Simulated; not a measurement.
**LiNiN as a strained film**

Level of theory: DFT PBEsol, scalar-relativistic, plane waves, PAW. Settings: 420 eV cutoff, 15×15×12 k-mesh, Gaussian smearing of 0.10 eV, no spin polarisation.

Starting point, cell and atoms relaxed:

```xyz
3
Lattice="3.5570 0.0000 0.0000 -1.7785 3.0805 0.0000 0.0000 0.0000 3.3870" Properties=species:S:1:pos:R:3 pbc="T T T"
Li    0.0000    0.0000    1.6935
Ni    1.7785    1.0268    0.0000
N     1.7785    1.0268    1.6935
```

The a-b plane is strained alike in both directions, as on a substrate, while c and the atoms relax within the symmetry that the strain leaves. Stress is positive in compression; energies are free energies at the smearing used, per atom. In a metal the modulus and the response of c depend on the k mesh and the smearing, and in simple metals such as Al they can be off by tens of per cent.

```tsv
strain (%)	c (Å)	σ in plane (GPa)	ΔE (meV/atom)
-3.0	3.3948	2.64	5.64
-2.0	3.3920	1.66	2.41
-1.0	3.3896	0.78	0.57
+0.0	3.3870	-0.02	0.00
+1.0	3.3845	-0.74	0.60
+2.0	3.3824	-1.40	2.29
+3.0	3.3804	-1.99	4.98
```

Task: Get the biaxial modulus twice, from the stresses and from the energies of the innermost pair.

Result: From stress: M = −Δσ/Δε = (0.78 − (-0.74)) / 0.020 = 76 GPa. Two in-plane directions each store σε/2, so the energy density is Mε²: M = (mean ΔE)/(V ε²) = 0.59 meV / (12.371 Å³ × 0.010²) × 0.16022 GPa Å³/meV = 76 GPa. The two agree.

Task: How well does Mε², with M from the stresses, predict the outermost points?

Result: 5.3 meV predicted against 5.6 computed at -3.0 %; 5.3 meV predicted against 5.0 computed at +3.0 %. Compression costs more than stretching, the usual sign of bonds that stiffen as they shorten.

Task: How does c respond, and up to what thickness can a film with 1 % or 2 % misfit stay coherent on a thick substrate?

Result: c answers with ε_c = −0.08 ε. In an isotropic solid that ratio is 2ν/(1 − ν), so ν = r/(2 + r) = 0.04. A film of thickness h stores Mε²h per area, 7.6 mJ/m² per nm at 1 %. The Matthews–Blakeslee balance for pure edge misfit dislocations, h = b/(8πf(1 + ν)) × (ln(h/b) + 1), with b taken as the in-plane vector a = 3.56 Å, solved by iteration, gives 5.0 nm at f = 1 % and 1.8 nm at 2 %. This is an isotropic estimate in which the moduli cancel; the real Burgers vector, glide system, anisotropy and slow kinetics can shift it by a factor of a few, mostly upward.

Wall-clock times with 3 atoms in the input, where recorded: PBEsol single point, 8.9 s; PBEsol cell relaxation (6 runs), 53 to 84 s each. They ran on one thread (processor not recorded). Each time covers all that its run computed. The program was a development build.
